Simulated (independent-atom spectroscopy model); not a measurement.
## Hg₃S₂Cl₂: photoelectron survey

Material: Hg₃S₂Cl₂, density 6.85 g/cm³ (from a cell in the Crystallography Open Database). Peak areas are calculated for a homogeneous solid (computed cross sections, dipole angular factors, TPP-2M paths, tabulated binding energies of the elements, no chemical shifts). The TPP-2M gap parameter is set to 0, which shortens the paths if the solid is an insulator. At this photon energy non-dipole terms are ignored and TPP-2M is extrapolated. Listed are full shells bound by more than 14 eV, with kinetic energy above 150 eV and area above 1 % of the strongest (a doublet is listed only if both partners pass the cuts on binding and kinetic energy, and then whole if its stronger partner passes 1 %); Auger lines and the 2s levels of N, O and F are left out, and shallow levels are bands in real solids.

Conditions: photon energy 2984.3 eV, 90° between source and analyser.

```csv
binding energy (eV),assignment,relative intensity
64.5,Hg 5p3/2,6.6
83.1,Hg 5p1/2,3.2
99.9,Hg 4f7/2,16.8
104.0,Hg 4f5/2,13.5
127.0,Hg 5s,3.1
162.5,S 2p3/2,1.1
163.6,S 2p1/2,0.59
200.0,Cl 2p3/2,1.6
202.0,Cl 2p1/2,0.84
230.9,S 2s,3.6
270.0,Cl 2s,4.3
358.8,Hg 4d5/2,46.5
378.2,Hg 4d3/2,33.3
576.6,Hg 4p3/2,31.5
680.2,Hg 4p1/2,13.8
802.2,Hg 4s,11.0
2295.0,Hg 3d5/2,100.0
2385.0,Hg 3d3/2,62.4
2472.0,S 1s,16.9
2822.0,Cl 1s,10.4
```
